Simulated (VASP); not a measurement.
# KNbO3 (Pm-3m) in VASP: further runs, part 2 of 2

VASP 6.6.1. The steps go on from the part before.

## 4. Relaxation of cell and atoms, revPBE

INCAR reads:

```
ALGO = Normal
EDIFF = 1E-7
EDIFFG = -0.005
ENCUT = 600
GGA = RE
IBRION = 2
ISIF = 3
ISMEAR = -1
LASPH = True
LCHARG = False
LREAL = False
LWAVE = False
NELM = 100
NSW = 40
PREC = Accurate
SIGMA = 0.05
```

KPOINTS reads:

```
k-points
0
Gamma
  5 5 5
```

POSCAR reads:

```
KNbO3
1.0
    4.0291827800      0.0000000000      0.0000000000
    0.0000000000      4.0291827800      0.0000000000
    0.0000000000      0.0000000000      4.0291827800
Nb K O
1 1 3
Direct
    0.5000000000      0.5000000000      0.5000000000
    0.0000000000      0.0000000000      0.0000000000
    0.5000000000      0.5000000000      0.0000000000
    0.5000000000      0.0000000000      0.5000000000
    0.0000000000      0.5000000000      0.5000000000
```

Potentials or basis: VASP PAW PBE potentials, release 64 (Nb_sv, K_sv, O).

Started as:

```sh
cat potpaw_PBE.64/Nb_sv/POTCAR potpaw_PBE.64/K_sv/POTCAR potpaw_PBE.64/O/POTCAR > POTCAR
mpirun -np 1 vasp_std > vasp.out
```

OUTCAR:

```text
EDIFF = 1E-7
   EDIFFG = -0.005
   ENCUT = 600
   GGA = RE
   IBRION = 2
   ISIF = 3
   ISMEAR = -1
   LASPH = True
   LREAL = False
   NELM = 100
   NSW = 40
   PREC = Accurate

 ion  position               nearest neighbor table
   1  0.500  0.500  0.500-   3 2.01   4 2.01   5 2.01   3 2.01   4 2.01   5 2.01
   2  0.000  0.000  0.000-   3 2.85   4 2.85   5 2.85   4 2.85   5 2.85   3 2.85   5 2.85   5 2.85
                             3 2.85   4 2.85   4 2.85   3 2.85
   3  0.500  0.500  0.000-   1 2.01   1 2.01   2 2.85   2 2.85   2 2.85   2 2.85
   4  0.500  0.000  0.500-   1 2.01   1 2.01   2 2.85   2 2.85   2 2.85   2 2.85
   5  0.000  0.500  0.500-   1 2.01   1 2.01   2 2.85   2 2.85   2 2.85   2 2.85

  LATTYP: Found a simple cubic cell.
 ALAT       =     4.0291827800

  Lattice vectors:

 A1 = (   4.0291827800,   0.0000000000,   0.0000000000)
 A2 = (   0.0000000000,   4.0291827800,   0.0000000000)
 A3 = (   0.0000000000,   0.0000000000,   4.0291827800)

Analysis of symmetry for initial positions (statically):
=====================================================================
 Subroutine PRICEL returns:
 Original cell was already a primitive cell.

 Routine SETGRP: Setting up the symmetry group for a
 simple cubic supercell.

 Subroutine GETGRP returns: Found 48 space group operations
 (whereof 48 operations were pure point group operations)
 out of a pool of 48 trial point group operations.

The static configuration has the point symmetry O_h .

Analysis of symmetry for dynamics (positions and initial velocities):
=====================================================================
 Subroutine PRICEL returns:
 Original cell was already a primitive cell.

 Routine SETGRP: Setting up the symmetry group for a
 simple cubic supercell.

 Subroutine GETGRP returns: Found 48 space group operations
 (whereof 48 operations were pure point group operations)
 out of a pool of 48 trial point group operations.

[... 98 lines left out ...]
   ISYM   =      2    0-nonsym 1-usesym 2-fastsym
   POTIM  = 0.5000    time-step for ionic-motion
   TEBEG  =    0.0;   TEEND  =   0.0 temperature during run
   PSTRESS=    0.0 pullay stress
   NELECT =      40.0000    total number of electrons
   NUPDOWN=      -1.0000    fix difference up-down
   EMIN   =  10.00;   EMAX   =-10.00  energy-range for DOS
   EFERMI =   0.00;   METHOD = LEGACY
   ISMEAR =    -1;   SIGMA  =   0.05  broadening in eV -4-tet -1-fermi 0-gaus
   EFERMI_NEDOS =   21; number of points for ismear=-14 and -15
   IALGO  =     38    algorithm
   IMIX   =      4    mixing-type and parameters
     AMIX     =   0.40;   BMIX     =  1.00
     AMIX_MAG =   1.60;   BMIX_MAG =  1.00
  volume/ion in A,a.u.               =      13.08        88.28
  Fermi-wavevector in a.u.,A,eV,Ry     =   1.389562  2.625891 26.271244  1.930882
  Thomas-Fermi vector in A             =   2.513581
   LORBIT       =      0    0 simple, 1 ext, 2 COOP (PROOUT), +10 PAW based schemes
   GGA     = RE    functional components
   LHFCALC =     F    Hartree Fock is set to
   AEXX    =    0.0000 exact exchange contribution
   IVDW    =     0    specifies the selected vdW correction
   LEPSILON=     F    determine dielectric tensor
   LRPA    =     F    only Hartree local field effects (RPA)
 conjugate gradient relaxation of ions
 non-spin polarized calculation
  energy-cutoff  :      600.00
  volume of cell :       65.41
 maximum number of plane-waves:      2203
   NGX = 17   NGY = 17   NGZ = 17

--------------------------------------- Ionic step        1  -------------------------------------------

 number of electron      40.0000011 magnetization

 Free energy of the ion-electron system (eV)
  ---------------------------------------------------
  ext. energy  EPLUGINS =         0.00000000
  ---------------------------------------------------
  free energy    TOTEN  =       -37.09754140 eV

  energy without entropy =      -37.09754137  energy(sigma->0) =      -37.09754139

------------------------ aborting loop because EDIFF is reached ----------------------------------------

  FORCE on cell =-STRESS in cart. coord.  units (eV):
  Direction    XX          YY          ZZ          XY          YZ          ZX
  --------------------------------------------------------------------------------------
  -------------------------------------------------------------------------------------
  Total        0.9607961      0.9607961      0.9607961      0.0000000      0.0000000     -0.0000000
  in kB       23.5337364     23.5337364     23.5337364      0.0000000      0.0000000     -0.0000000
  external PRESSURE =      23.5337364 kB  Pullay stress =       0.0000000 kB
[... 65 lines left out ...]
--------------------------------------- Ionic step        3  -------------------------------------------

 number of electron      40.0000015 magnetization

 Free energy of the ion-electron system (eV)
  ---------------------------------------------------
  ext. energy  EPLUGINS =         0.00000000
  ---------------------------------------------------
  free energy    TOTEN  =       -37.10411935 eV

  energy without entropy =      -37.10411931  energy(sigma->0) =      -37.10411933

 E-fermi :   3.8676     XC(G=0): -10.3949

 val. band max:        3.0356147141   @ k =   0.4000   0.4000   0.4000
 cond. band min:       4.6377129759   @ k =   0.0000   0.0000   0.0000
 fundamental gap:      1.6020982618
 Fermi energy:         3.8675670812

 k-point     1 :       0.0000    0.0000    0.0000
  band No.  band energies     occupation
      1     -51.9908      2.00000
      2     -28.0053      2.00000
      3     -28.0053      2.00000
      4     -28.0053      2.00000
      5     -24.3193      2.00000
      6     -14.0069      2.00000
[... 291 lines left out ...]
  FREE ENERGIE OF THE ION-ELECTRON SYSTEM (eV)
  ---------------------------------------------------
  free  energy   TOTEN  =       -37.1041193497 eV

  energy  without entropy=      -37.1041193092  energy(sigma->0) =      -37.10411933

 reached required accuracy - stopping structural energy minimisation
```

CONTCAR:

```text
KNbO3
   1.00000000000000
     4.0477691986696129    0.0000000000000000   -0.0000000000000000
     0.0000000000000000    4.0477691986696129   -0.0000000000000000
     0.0000000000000000    0.0000000000000000    4.0477691986696129
  Nb              K               O
     1     1     3
Direct
     0.5000000000000000    0.5000000000000000    0.5000000000000000
     0.0000000000000000    0.0000000000000000    0.0000000000000000
     0.5000000000000000    0.5000000000000000    0.0000000000000000
     0.5000000000000000    0.0000000000000000    0.5000000000000000
     0.0000000000000000    0.5000000000000000    0.5000000000000000

  0.00000000E+00  0.00000000E+00  0.00000000E+00
  0.00000000E+00  0.00000000E+00  0.00000000E+00
  0.00000000E+00  0.00000000E+00  0.00000000E+00
  0.00000000E+00  0.00000000E+00  0.00000000E+00
  0.00000000E+00  0.00000000E+00  0.00000000E+00
```

Wall time 38 s (1 thread of Intel Xeon Platinum 8488C (Sapphire Rapids), shared host); peak memory 0.19 GiB.

What came out:

```yaml
Free_energy: -37.1041 eV
Relaxed_volume: 13.26 Å³/atom
Relaxed_cell: a = 4.048 Å, b = 4.048 Å, c = 4.048 Å, α = 90.00°, β = 90.00°, γ = 90.00°
Space_group_after_relaxing_to_0.05_Å: Pm-3m (No. 221)
Energy_gained_by_relaxing: 1.3 meV/atom
Ionic_steps: 3
Pressure_after_relaxing: 0.0 GPa
Band_gap_on_the_k_mesh: 1.60 eV, indirect (least direct gap 2.15 eV)
```

Step by step:
| step | energy change (eV) | largest force (eV/Å) | pressure (GPa) | volume (Å³) |
| --- | --- | --- | --- | --- |
| 1 | 0.0000 | 0.0000 | 2.35 | 65.41 |
| 2 | 0.0000 | 0.0000 | -2.22 | 67.25 |
| 3 | -0.0066 | 0.0000 | 0.00 | 66.32 |

Final structure:
```cif
data_structure
_symmetry_space_group_name_H-M 'P 1'
_symmetry_Int_Tables_number 1
_cell_length_a 4.0478
_cell_length_b 4.0478
_cell_length_c 4.0478
_cell_angle_alpha 90.000
_cell_angle_beta 90.000
_cell_angle_gamma 90.000
_cell_volume 66.32
loop_
_atom_site_label
_atom_site_type_symbol
_atom_site_fract_x
_atom_site_fract_y
_atom_site_fract_z
_atom_site_occupancy
Nb1 Nb 0.50000 0.50000 0.50000 1
K1 K 0.00000 0.00000 0.00000 1
O1 O 0.50000 0.50000 0.00000 1
O2 O 0.50000 0.00000 0.50000 1
O3 O 0.00000 0.50000 0.50000 1
```

Caveat: the PAW data sets were made with another functional, which shifts forces and pressure a little; an odd mesh through Γ misses points on the zone boundary, where band edges often lie.

## 5. The runs side by side

| level | gap on the mesh (eV) | pressure (GPa) | relaxed volume (Å³/atom) |
| --- | --- | --- | --- |
| PBEsol | 1.62 | 0.0 | 12.66 |
| RPBE | 1.60 | 0.0 | 13.35 |
| revPBE | 1.60 | 0.0 | 13.26 |

Alike in all rows: task relaxation of cell and atoms; potentials or basis VASP PAW PBE potentials, release 64 (Nb_sv, K_sv, O); no spin polarisation; cell relaxed; k mesh 5 × 5 × 5; cutoff (eV) 600; smearing fermi-dirac 0.05 eV.

Caveats: the PAW data sets were made with another functional, which shifts forces and pressure a little; an odd mesh through Γ misses points on the zone boundary, where band edges often lie.

Absolute energies hang on the potentials; compare differences alone.
